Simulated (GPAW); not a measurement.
An input for GPAW 26.7.0 (HfS2):

run.py

```python
from ase.eos import EquationOfState
from ase.io import Trajectory, read
from ase.units import GPa
from gpaw import GPAW, PW

atoms = read('HfS2.xyz')

traj = Trajectory('eos.traj', 'w')
volumes, energies = [], []
for x in [0.94, 0.96, 0.98, 1.0, 1.02, 1.04, 1.06]:
    a = atoms.copy()
    a.set_cell(atoms.cell * x**(1 / 3), scale_atoms=True)
    calc = GPAW(mode=PW(1600),
                xc='LDA',
                kpts={'size': (6, 6, 3), 'gamma': True},
                occupations={'name': 'fermi-dirac', 'width': 0.05},
                setups='hgh',
                nbands=-12,
                convergence={'density': 1e-05, 'energy': 1e-05},
                maxiter=150,
                txt=f'eos-{x:.2f}.txt')
    a.calc = calc
    energies.append(a.get_potential_energy(force_consistent=True))
    volumes.append(a.get_volume())
    p = -a.get_stress()[:3].mean() / GPa
    calc.write(f'eos-{x:.2f}.gpw')
    traj.write(a)
    print(f'{x:.2f} {volumes[-1]:10.4f} A^3 {energies[-1]:14.6f} eV {p:9.3f} GPa', flush=True)

v0, e0, B = EquationOfState(volumes, energies, eos='birchmurnaghan').fit()
print(f'V0 = {v0:.4f} A^3, E0 = {e0:.6f} eV, B0 = {B / GPa:.2f} GPa')
```

HfS2.xyz

```xyz
3
Lattice="3.6396641800 0.0000000000 0.0000000000 -1.8198320900 3.1520416411 0.0000000000 0.0000000000 0.0000000000 6.0555624700" Properties=species:S:1:pos:R:3 pbc="T T T"
Hf     0.0000000000      0.0000000000      0.0000000000
S     -0.0000000002      2.1013610942      1.4294031071
S      1.8198320902      1.0506805469      4.6261593629
```

Potentials or basis: HGH pseudopotentials, pw.

Launch:

```sh
$ OMP_NUM_THREADS=1 python run.py
```

Q: What does the program do with it?

A: The run stopped without a result. It printed:

Output:

```text
__  _  _
 | _ |_)|_||  |
 |__||  | ||/\| - 26.7.0

Input parameters:
  mode=PW(ecut=1600.0),
  convergence={'density': 1e-05, 'energy': 1e-05},
  kpts=MonkhorstPack(size=(6, 6, 3), gamma=True),
  maxiter=150,
  nbands=-12,
  occupations=Occupations(name='fermi-dirac', width=0.05),
  setups={'default': 'hgh'},
  xc=XC(name='LDA')
```

On the terminal:

```text
Traceback (most recent call last):
  File "run.py", line 23, in <module>
  File "ase/atoms.py", line 1968, in get_potential_energy
  File "new/ase_interface.py", line 292, in get_potential_energy
  File "new/ase_interface.py", line 215, in calculate_property
  File "new/ase_interface.py", line 153, in iconverge
  File "new/ase_interface.py", line 258, in create_new_calculation
  File "new/calculation.py", line 158, in from_parameters
  File "new/calculation.py", line 135, in __init__
  File "dft.py", line 987, in create_dft_calculation_components
  File "dft.py", line 973, in dft_component_builder
  File "dft.py", line 136, in dft_components_builder
  File "pw/builder.py", line 37, in __init__
  File "pwfd/builder.py", line 20, in __init__
  File "new/builder.py", line 96, in __init__
  File "setup.py", line 1323, in __init__
  File "setup.py", line 50, in create_setup
KeyError: 'Hf'
```

Cost: the LDA equation of state behind this (3 atoms in its input) lasted 0.67 s of wall time on one thread of Arm Neoverse V2. The host was shared with other jobs, which can slow a run.
